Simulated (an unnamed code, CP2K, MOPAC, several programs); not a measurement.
Energy against volume for K2TiF6 (started from an entry of an open crystallographic database), at fixed shape and fractional coordinates, computed by several methods (PBE and r2SCAN, where shown, with plane waves in the unnamed code); the cell shown is that of r2SCAN. With free coordinates or axes held, a curve is too stiff, and on another method's shape its minimum isn't the method's own volume. Space group P-3m1 (No. 164), trigonal; a = 5.700 Å, c = 4.604 Å in the conventional setting, 14.39 Å³ an atom. Around K lie 12 F at 2.79–2.98 Å; around Ti lie 6 F at 1.87 Å; around F lie 1 Ti at 1.87 Å and 4 K at 2.79–2.98 Å. Calculated for a static, non-magnetic cell. Energies count from each curve's lowest point; fits are third-order Birch-Murnaghan.

```yaml
crystal:
  lattice:
    - [5.70032, 0.00000, 0.00000]
    - [-2.85016, 4.93662, 0.00000]
    - [0.00000, 0.00000, 4.60363]
  atoms:
    - { symbol: K, position: [0.33333, 0.66667, 0.70022] }
    - { symbol: K, position: [0.66667, 0.33333, 0.29978] }
    - { symbol: Ti, position: [0.00000, 0.00000, 0.00000] }
    - { symbol: F, position: [0.15760, 0.84240, 0.22653] }
    - { symbol: F, position: [0.15760, 0.31520, 0.22653] }
    - { symbol: F, position: [0.68480, 0.84240, 0.22653] }
    - { symbol: F, position: [0.84240, 0.15760, 0.77347] }
    - { symbol: F, position: [0.31520, 0.15760, 0.77347] }
    - { symbol: F, position: [0.84240, 0.68480, 0.77347] }
```

Problem. PBE/DZVP (CP2K), on the shape of the cell shown, gives
```
V (Å³/atom)  E (meV/atom)
     12.667        122.02
     13.531         43.73
     14.394          5.94
     15.258          0.00
     16.122         16.95
```
What equilibrium volume and bulk modulus follow?

Solution. V₀ = 15.03 Å³ an atom and B₀ = 81 GPa.

Problem. PBE/SZV (CP2K), on the shape of the cell shown, gives
```csv
V (Å³/atom),E (meV/atom)
12.667,182.24
13.531,78.18
14.394,20.79
15.258,0.00
16.122,5.52
```
What equilibrium volume and bulk modulus follow?

Solution. V₀ = 15.47 Å³ an atom and B₀ = 84 GPa.

r2SCAN, on the shape of its own relaxed cell:

| V (Å³/atom) | E (meV/atom) |
| --- | --- |
| 13.531 | 15.99 |
| 13.962 | 3.77 |
| 14.394 | 0.00 |
| 14.826 | 3.38 |
| 15.258 | 12.81 |

V₀ = 14.39 Å³ an atom and B₀ = 88 GPa.

PBE, on the shape of its own relaxed cell:
```
V (Å³/atom)  E (meV/atom)
     14.718         14.30
     15.187          3.41
     15.657          0.00
     16.127          3.00
     16.596         11.43
```
V₀ = 15.66 Å³ an atom and B₀ = 72 GPa.

PM7 (MOPAC), on the shape of the cell shown, as a cluster of 72 atoms at the zone centre:
```tsv
V (Å³/atom)	E (meV/atom)
12.667	22.33
13.531	0.00
14.394	17.81
15.258	65.35
16.122	131.45
```
V₀ = 13.52 Å³ an atom and B₀ = 118 GPa.

Wall times, where recorded: PBE single point in the unnamed code (5 runs, 9 atoms), 2.6 to 3 s each on 2 threads; r2SCAN single point in the unnamed code (5 runs, 9 atoms), 5.7 to 6.3 s each on 2 threads. They ran on Intel Xeon Platinum 8488C (Sapphire Rapids). The times give a sense of scale, and aren't a controlled comparison. The hosts were shared with other jobs. The unnamed code was a development build.
